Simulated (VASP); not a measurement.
# G0W0: assorted systems

PBE, GW, VASP 6.6.1. GW scheme: G0W0; Iterations: 1. Cutoff, mesh and other numerical settings are chosen for each system.

| System | Space group | k mesh | Response cutoff (eV) | Quasiparticle gap on the mesh (eV) | Gap of the starting point on the mesh (eV) | Quasiparticle gap at the zone centre (eV) | Starting gap at the zone centre (eV) |
|---|---|---|---|---|---|---|---|
| NaH | Pm-3m | 6 × 6 × 6 | 300 | 3.21 | 1.04 | 16.89 | 14.58 |
| BN | R3m | 4 × 4 × 4 | 200 | 6.56 | 4.84 | 8.01 | 6.46 |
| BN | P6_3/mmc | 6 × 6 × 2 | 300 | 6.01 | 4.29 | 8.18 | 6.55 |
| Cu₃N | Pm-3m | 3 × 3 × 3 | 130 | 2.57 | 1.61 | 3.81 | 2.79 |
| CaF₂ | Fm-3m | 2 × 2 × 2 | 250 | 10.56 | 7.27 | 10.88 | 7.53 |
| CdF₂ | Fm-3m | 4 × 4 × 4 | 300 | 5.56 | 3.08 | 6.39 | 3.57 |
| PbF₂ | Fm-3m | 3 × 3 × 3 | 160 | 6.43 | 4.68 | 10.36 | 8.75 |
| Si | Fd-3m | 4 × 4 × 4 | 160 | 1.23 | 0.71 | 3.21 | 2.54 |

Over these 8 rows, gap of the starting point on the mesh rises as quasiparticle gap on the mesh rises (rank correlation 0.98).

Limits: The gaps are those between levels on the mesh, so band edges that lie off it aren't seen; spin-orbit coupling is left out, which matters most with heavy elements; with meshes this small the screening of crystals with small gaps comes out far too strong, so their corrections aren't converged.

## Input for BN (R3m)

INCAR.step1:
```
SYSTEM = BN
PREC = Accurate
ENCUT = 500
ISMEAR = 0
SIGMA = 0.05
LASPH = .TRUE.
LREAL = .FALSE.
GGA = PE
ALGO = Normal
EDIFF = 1E-8
NELM = 150
LWAVE = .TRUE.
LCHARG = .FALSE.
KPAR = 4
```

INCAR.step2, as INCAR.step1 but for:
```
- ALGO = Normal
- NELM = 150
+ ALGO = Exact
+ NELM = 1
+ ISTART = 1
+ NBANDS = 120
+ LOPTICS = .TRUE.
```

INCAR.step3:
```
SYSTEM = BN
PREC = Accurate
ENCUT = 500
ISMEAR = 0
SIGMA = 0.05
LASPH = .TRUE.
LREAL = .FALSE.
GGA = PE
ALGO = EVGW0
NBANDS = 120
NBANDSGW = 8
ENCUTGW = 200
NOMEGA = 48
PRECFOCK = Fast
ISTART = 1
LWAVE = .FALSE.
LCHARG = .FALSE.
NELMGW = 1
KPAR = 4
```

KPOINTS:
```
k-points
0
Gamma
  4 4 4
```

POSCAR:
```
BN
1.0
    1.2511217832      0.7223354983      3.3729344033
   -1.2511217832      0.7223354983      3.3729344033
    0.0000000000     -1.4446709966      3.3729344033
N B
1 1
Direct
    0.6672382000      0.6672382000      0.6672382000
    0.0003288000      0.0003288000      0.0003288000
```

Commands (each step's output is kept before the next begins):
```
cat potpaw_PBE.64/N_GW/POTCAR potpaw_PBE.64/B_GW/POTCAR > POTCAR
cp INCAR.step1 INCAR
mpirun -np 4 vasp_std > vasp.out
cp INCAR.step2 INCAR
mpirun -np 4 vasp_std > vasp.out
cp INCAR.step3 INCAR
mpirun -np 4 vasp_std > vasp.out
```

Time and hardware: 8 timed runs behind this (inputs of 2 to 4 atoms) took 16 s to 13 min of wall time each (median 42 s), on 4 MPI ranks of various AMD EPYC and Intel Xeon processors. The hosts were shared, so the times are rough.
